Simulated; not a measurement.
# GaP (F-43m): a single-point run

Aim: a sound single-point run of GaP (F-43m). The structure is shown as the input types it.

Computed with an electronic-structure code (DFT r2SCAN, scalar-relativistic, plane waves, PAW, unless a step's input says otherwise).

1 further run of the same task is left out (set aside as unsound or not needed).

## 1. The structure to begin with

It takes space group F-43m (No. 216, cubic). The conventional cell has a = 5.451 Å, b = 5.451 Å, c = 5.451 Å, α = 90.00°, β = 90.00°, γ = 90.00°. Around Ga (site symmetry -43m) lie 4 P at 2.36 Å. P (site symmetry -43m) has 4 Ga at 2.36 Å as nearest neighbours.

Coordinates:

```
CELL_PARAMETERS angstrom
0.00000 2.72570 2.72570
2.72570 0.00000 2.72570
2.72570 2.72570 0.00000
ATOMIC_POSITIONS crystal
Ga 0.00000 0.00000 0.00000
P 0.75000 0.75000 0.75000
```

## 2. Running it

File input.yaml:

```yaml
crystal:
  lattice:
    - [0.0, 2.7256965861, 2.7256965861]
    - [2.7256965861, 0.0, 2.7256965861]
    - [2.7256965861, 2.7256965861, 0.0]
  atoms:
    - { symbol: Ga, position: [0.0, 0.0, 0.0] }
    - { symbol: P, position: [0.75, 0.75, 0.75] }
basis:
  ecutwfc: 500
  ecutrho_ratio: 4
kpoints:
  mp_grid: { grid: [8, 8, 8] }
hamiltonian:
  xc: r2scan
scf:
  occupations: { method: fixed }
  max_iter: 50
output:
  forces: true
  stress: true
```

The run is started by

```
> dft run input.yaml --threads 4 --pin off --max-ram 7168MiB --backend cpu --events-out ev --progress --plain --runs-dir out
```

What happens when this is run?

The program finished normally. Convergence says nothing about whether the input makes sense.

Fixed occupations are right only where a gap separates filled from empty bands at every k-point. This system has one (1.90 eV on the mesh), so they are sound here.

The occupations need no remedy; a run with other occupations serves as a check.

Of two timed runs behind this (inputs of 2 atoms), the shorter took 1.1 s of wall time and the longer 1.2 s, on 4 threads of Arm Neoverse V2. Of these: r2SCAN single point, 1.2 s. The hosts were shared with other jobs. The program was a development build.
